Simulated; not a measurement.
Crystal: MnAu4.

```
Au Mn
1.0
    -3.26528    3.26528    2.00106
     3.26528   -3.26528    2.00106
     3.26528    3.26528   -2.00106
Au Mn
4 1
Direct
  0.60154 0.20461 0.80616
  0.79539 0.60154 0.39693
  0.20461 0.39846 0.60307
  0.39846 0.79539 0.19384
  0.00000 0.00000 0.00000
```

The cell is a database's computed one.

```yaml
Program: an electronic-structure code
Task: relaxation of cell and atoms
Functional: BLYP
Potentials_or_basis: built-in PAW
Cutoff: "420 eV (not typed: the program's choice for these potentials)"
k_mesh: 8 × 8 × 8
Occupations: fermi-dirac, width 0.05 eV
Spin: collinear spin, ferromagnetic start
Starting_moments: "[0.0, 0.0, 0.0, 0.0, 4.0] μB"
```

At the start: volume 17.07 Å³/atom.

Problem. How do energy, volume and symmetry change on relaxing?

Solution. It ends after 8 steps and the volume is 18.65 Å³/atom (+9.2 %); space group I4/m (No. 87, to 0.05 Å); moment 4.21 μB per cell.

The path:
| step | energy change (eV) | largest force (eV/Å) | volume (Å³) |
| --- | --- | --- | --- |
| 1 | 0.0000 | 0.1001 | 85.34 |
| 2 | -0.1767 | 0.0215 | 98.20 |
| 3 | -0.2471 | 0.0256 | 94.25 |
| 4 | -0.2513 | 0.0109 | 93.08 |
| 5 | -0.2516 | 0.0025 | 93.23 |
| 6 | -0.2544 | 0.0027 | 93.23 |
| 7 | -0.2545 | 0.0022 | 93.23 |
| 8 | -0.2545 | 0.0022 | 93.23 |

Final structure:
```yaml
crystal:
  lattice:
    - [-3.37854, 3.37854, 2.04199]
    - [3.37854, -3.37854, 2.04199]
    - [3.37854, 3.37854, -2.04199]
  atoms:
    - { symbol: Au, position: [0.60046, 0.20793, 0.80839] }
    - { symbol: Au, position: [0.79207, 0.60046, 0.39253] }
    - { symbol: Au, position: [0.20793, 0.39954, 0.60747] }
    - { symbol: Au, position: [0.39954, 0.79207, 0.19161] }
    - { symbol: Mn, position: [0.00000, 0.00000, 0.00000] }
```

Caveat: the plane-wave basis is chosen anew once the cell has moved, so the energies of steps on either side of that aren't comparable; the PAW data sets come from PBE, with cores solved anew for the run's functional, which leaves a small shift of forces and pressure.

The BLYP cell relaxation behind this (5 atoms in its input) took 2 min (wall time) on 2 threads of Intel Xeon 6975P-C (Granite Rapids), with a peak memory of 0.87 GiB. Launch command: `dft run input.yaml --threads 2 --pin off --max-ram 5632MiB --backend cpu --events-out ev --progress --plain --runs-dir out`. The host was shared, so the time is rough. The program was a development build.
